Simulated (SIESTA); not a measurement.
## NiI2 under changes of volume

One of the cells (28.618 Å³/atom); the others are scaled copies at fixed shape and fractional positions:

```
I Ni
1.0
     1.94600    1.12352    6.54467
    -1.94600    1.12352    6.54467
     0.00000   -2.24705    6.54467
I Ni
2 1
Direct
  0.75000 0.75000 0.75000
  0.25000 0.25000 0.25000
  0.00000 0.00000 0.00000
```

```yaml
Program: SIESTA 5.4.2
Functional: LDA
Potentials_or_basis: PseudoDojo 0.4 standard (LDA files)
Basis: DZP (energy shift 0.003 Ry; two zetas on semicore shells)
Grid_cutoff: 800 Ry
Energy_shift: 0.003 Ry
k_mesh: 6 × 6 × 6
Occupations: fermi-dirac, width 0.05 eV
Spin: collinear spin, ferromagnetic start
Starting_moments: "[0.0, 0.0, 1.0] μB"
```

```tsv
volume (Å³/atom)	energy over the lowest point (meV/atom)	pressure (GPa)	moment (μB per cell)	largest force (eV/Å)
26.901	0.00	-3.6	1.58	0.876
27.473	13.76	-4.3	1.68	0.967
28.046	29.82	-4.9	1.76	1.051
28.618	48.07	-5.5	1.81	1.128
29.191	68.38	-6.0	1.86	1.197
29.763	90.54	-6.5	1.89	1.259
30.335	?	?	?	?
```

**Question.** What does the run at 30.335 Å³/atom give?

**Answer.** Energy over the lowest point 114.39 meV/atom; pressure -7.0 GPa; moment 1.92 μB per cell; largest force 1.314 eV/Å.

Worked out: A Birch-Murnaghan fit of order 3 (a polynomial in V^(-2/3)) to the other rows has no minimum within the range. It gives 114.49 meV/atom at 30.335 Å³/atom, against the run's 114.39, and -dE/dV = -6.9 GPa, against -7.0. A parabola through the other rows of the moment, of slope 0.00419 μB per Å³/atom there, extrapolates to 1.90 μB, against the run's 1.92.

Energies are extrapolated to zero smearing.

Caveats: short orbitals over semicore shells can move pressures by several GPa; the basis of atomic orbitals isn't converged, which shifts pressures, moduli and gaps; forces of over 1 eV/Å show positions far from the minimum, so gaps and moduli don't describe the material at rest (some runs).

Time and hardware: 6 of the runs behind this (LDA single point; inputs of 3 atoms) took 2.2 to 2.4 min of wall time each (median 2.2 min), on one thread of AMD EPYC 9R45 (Zen 5). Launch command of the longest: `siesta < NiI2.fdf > NiI2.out 2>&1`. The hosts were shared with other jobs.
